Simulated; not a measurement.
One run on EuGe2 (P-3m1): spiral at q = 0

All numbers below come from DFT, PBE, all-electron LAPW, scalar-relativistic.

Command: `dft run input.yaml --threads 2 --pin off --max-ram 6144MiB --backend cpu --events-out ev --progress --plain --runs-dir out`

```yaml
crystal:
  lattice:
    - [4.3582518841, 0.0, 0.0]
    - [-2.179125942, 3.7743568477, 0.0]
    - [0.0, 0.0, 4.29062733]
  atoms:
    - { symbol: Eu, position: [0.0, 0.0, 0.0], spin: 6.7, spin_axis: [1.0, 0.0, 0.0] }
    - { symbol: Ge, position: [0.6666666667, 0.3333333333, 0.51573293] }
    - { symbol: Ge, position: [0.3333333333, 0.6666666667, 0.48426707] }
magnetization:
  noncollinear: true
  spin_spiral: { q: [0.0, 0.0, 0.0] }
kpoints:
  mp_grid: { grid: [7, 7, 10] }
scf:
  occupations: { method: fermi_dirac, width: 0.03 }
hamiltonian:
  xc: pbe
  pseudopotentials: { kind: all_electron, lapw: { basis_error: 0.001 } }
output:
  eigenvalues: false
```

The program prints:

```
settings of this run that can trade accuracy for cost: output.eigenvalues: false. Do not mix this run's numbers with those of runs without the same settings; the input reference describes each key
LAPW: plane waves up to 8.793 Å⁻¹, error target 1.0e-3 eV per atom; small_component_spin mean_spin; Ge in spheres of 1.260 Å, 22 of its electrons in bands, Dirac shells []; Eu in spheres of 1.461 Å, 35 of its electrons in bands, Dirac shells [] (how accurate: hamiltonian.pseudopotentials.lapw.basis_error, Limitations)
Engine: dft
Pseudopotentials: kind: all_electron
Pseudopotential: Eu, LAPW, valence charge 35, lapw/all_electron/scalar/gaussian/Eu, Koelling and Harmon's equation, gaussian nucleus
Pseudopotential: Ge, LAPW, valence charge 22, lapw/all_electron/scalar/gaussian/Ge, Koelling and Harmon's equation, gaussian nucleus
Functional definition: PBE
  parameter kappa = 0.804
  parameter beta = 0.06672455060314922
  exchange = pbe_x(kappa = kappa, mu = beta*pi^2/3)
  correlation = pbe_c(beta = beta)
Crystal: 3 atoms, lattice volume = 70.579 Å³
Basis set: ecut = 294.5713583151607 eV, 781 PW (Γ), exchange–correlation at level 2
Bands: 96, of which v1, the nominal top of the filled ones, is band 79 counted from 1 (78 counted from 0)
Symmetry: 12 space group operations
k-points: 64 of 490
Spin spiral: q = (0, 0, 0) of the reciprocal vectors; moments are told in the frame that turns with it, a site's in that at the site
Non-local potential: Eu, projectors of the file, none
Non-local potential: Ge, projectors of the file, none
Initial density: superposition of atomic densities (chi_scale 0.1, normalization cell)
Starting moments: Σ|m| = 6.7 μB on 1 of 3 sites
Initial wavefunctions: plane waves of lowest kinetic energy (no species holds an atomic orbital)
Functional: x = pbe(κ = 0.804, μ = 0.2195149727645171), c = pbe(β = 0.06672455060314922)
iter 1 solved again at ethr=1.01e-2 eV; its pass at ethr=1.00e-1 eV (dr2=8.00e0 eV) is discarded
SCF iter   1: F=—  HF=-409306.930007 eV  |F-HF|=—  |Δ(HF+E_count)|=         —  Δρ=6.20e-2  dr2=8.00e0  dr2_m=3.88e-1  ethr=1.01e-2  |M|=5.22e0 ∫|m|=5.30e0 μB  β_m=0.30  ⟨swp⟩=2.0  Hψ=37641  notcnv=0
preconditioner: auto → Kerker (q_TF=auto, 2.780 Å⁻¹)  [metal: Δε(μ)=0.001 eV  Ē_g=18.799 eV  σ=0.030 eV  W_gap=0.00  n_scr=20 (ndim 8)  ℏωp=29.0 eV  f_vac=0.000  D(μ)=20.71/eV (n_scr^D=440)]
spin=Noncollinear: Kerker preconditioning applied to the charge; magnetization (m_x, m_y, m_z) channels mix plain (no charge-response kernel on spin).
SCF iter   2: F=—  HF=-409316.454063 eV  |F-HF|=—  |Δ(HF+E_count)|=    9.52e0  Δρ=1.37e-1  dr2=3.47e1  dr2_m=1.39e0  ethr=1.01e-2  |M|=3.29e0 ∫|m|=3.31e0 μB  β_m=0.30  ⟨swp⟩=3.0  Hψ=17735  notcnv=0
iter 3 solved again at ethr=1.65e-4 eV; its pass at ethr=1.01e-2 eV (dr2=1.31e-1 eV) is discarded
[...]
the basis was enlarged: its passes take 2.2 MiB over the memory plan, 2 of 2 planned eigensolver slots
[...]
SCF iter  13: F=—  HF=-409305.460702 eV  |F-HF|=—  |Δ(HF+E_count)|=   6.70e-4  Δρ=1.18e-4  dr2=8.57e-6  dr2_m=2.27e-6  ethr=2.90e-6  |M|=6.87e0 ∫|m|=6.95e0 μB  β_m=0.70  ⟨swp⟩=2.0  Hψ=18039  notcnv=0
SCF iter  14: F=—  HF=-409305.460705 eV  |F-HF|=—  |Δ(HF+E_count)|=   2.39e-6  Δρ=7.40e-5  dr2=3.86e-6  dr2_m=8.85e-7  ethr=1.09e-8  |M|=6.87e0 ∫|m|=6.95e0 μB  β_m=0.85  ⟨swp⟩=3.0  Hψ=18137  notcnv=0
SCF iter  15: F=—  HF=-409305.460708 eV  |F-HF|=—  |Δ(HF+E_count)|=   3.54e-6  Δρ=8.88e-5  dr2=1.49e-5  dr2_m=9.92e-7  ethr=4.88e-9  |M|=6.86e0 ∫|m|=6.95e0 μB  β_m=0.74  ⟨swp⟩=3.0  Hψ=18861  notcnv=0
SCF iter  16: F=—  HF=-409305.460704 eV  |F-HF|=—  |Δ(HF+E_count)|=   4.38e-6  Δρ=3.92e-5  dr2=2.72e-6  dr2_m=1.69e-7  ethr=4.88e-9  |M|=6.86e0 ∫|m|=6.95e0 μB  β_m=0.87  ⟨swp⟩=2.0  Hψ=17981  notcnv=0
SCF iter  17: F=—  HF=-409305.460703 eV  |F-HF|=—  |Δ(HF+E_count)|=   7.09e-7  Δρ=1.50e-5  dr2=3.81e-7  dr2_m=2.49e-8  ethr=3.45e-9  |M|=6.86e0 ∫|m|=6.95e0 μB  β_m=0.91  ⟨swp⟩=2.0  Hψ=17981  notcnv=0
SCF iter  18: F=—  HF=-409305.460703 eV  |F-HF|=—  |Δ(HF+E_count)|=   1.56e-7  Δρ=2.73e-6  dr2=1.18e-8  dr2_m=9.44e-10  ethr=4.82e-10  |M|=6.86e0 ∫|m|=6.95e0 μB  β_m=0.83  ⟨swp⟩=2.0  Hψ=17981  notcnv=0
SCF iter  19: F=-409305.460703 eV  HF=-409305.460703 eV  |F-HF|=3.90e-9  |Δ(HF+E_count)|=   5.88e-9  Δρ=7.66e-7  dr2=1.15e-9  dr2_m=4.41e-11  ethr=2.11e-11 (applied; sched 1.49e-11)  |M|=6.86e0 ∫|m|=6.95e0 μB  ⟨swp⟩=2.0  Hψ=17981  notcnv=0
SCF 1 converged in 19 iterations: F = -409305.460703 eV  dr2 = 1.15e-9
WARN: this state was not checked for a lower one beside it: the run's test of it (scf.lower_state_search) could not run behind this SCF: none is made under non-collinear spin (noncollinear)
SCF converged after 19 iterations
Magnetization: |M| = 6.8639 μB,  M = (+6.8639, -0.0000, +0.0000) μB
Absolute magnetization: 6.9502 μB (∫|m|)
  site 0: m = (+6.7177, -0.0000, +0.0000) μB, |m| = 6.7177 μB  (R = 1.46 Å)
  site 1: m = (-0.0167, -0.0000, +0.0000) μB, |m| = 0.0167 μB  (R = 1.26 Å)
  site 2: m = (-0.0167, -0.0000, +0.0000) μB, |m| = 0.0167 μB  (R = 1.26 Å)
Free energy (F): -409305.460703 eV
Harris-Foulkes:  -409305.460703 eV  (|F-HF|=3.90e-9)
Internal energy: -409305.454140 eV  (E = F + TS)
E sigma→0 (E₀):  -409305.457422 eV
Entropy (-TS):   -0.006563 eV (-2.188 meV/atom)
Fermi energy:    13.270418 eV
--- Per-component energies (eV) ---
  E_band       = -5170.876139
  E_kinetic    = 436512.049952
  E_xc         = -10962.692381
  E_electrostatic = -834854.811712  (all electrons and nuclei)
  E_smearing   = -0.006563  (= −TS)
  E_closure    = 0.000000  (closes the sum)
  E_atoms      = -409284.613767  (free atoms, spherical and without spin; not in F)
  Σ components = -409305.460703   (vs F -409305.460703, Δ=0.00e0)
  Basis errors (estimates in eV, not in F): energy 3.3e-4 per atom: plane waves 2.9e-4 (1.6e-4 summed), levels above the bands 4.8e-65, relativity 2.3e-8, radial functions 3.7e-5, core shells 4.1e-10; eigenvalues (radial functions only) 8.0e-7; not estimated: angular momenta, meshes, grids; target (lapw.basis_error) 1.0e-3; muffin-tin radii Ge 1.260 Å, Eu 1.461 Å
settings of this run that can trade accuracy for cost: output.eigenvalues: false. Do not mix this run's numbers with those of runs without the same settings; the input reference describes each key
```

Site moments (μB): Eu1 6.72, Ge2 -0.02, Ge3 -0.02. Cell moment 6.86 μB in the turning frame.

Without U a semilocal functional puts the f levels too near the Fermi level, which can change moments and the order of magnetic states; site and cell moments are spin moments. Spin–orbit coupling is left out although heavy atoms are present. In at least one run the program's final test of stability wasn't made or came to no verdict. With open f shells a run can end in a state that isn't the lowest. None of this fixes the real material's magnetic order: only patterns that fit the cell were computed, without spin fluctuations and on one mesh and smearing, with a functional that can overstate moments.

It took 10 min on 2 threads of Arm Neoverse V1, with other jobs on the host, peak memory 1.5 GiB.
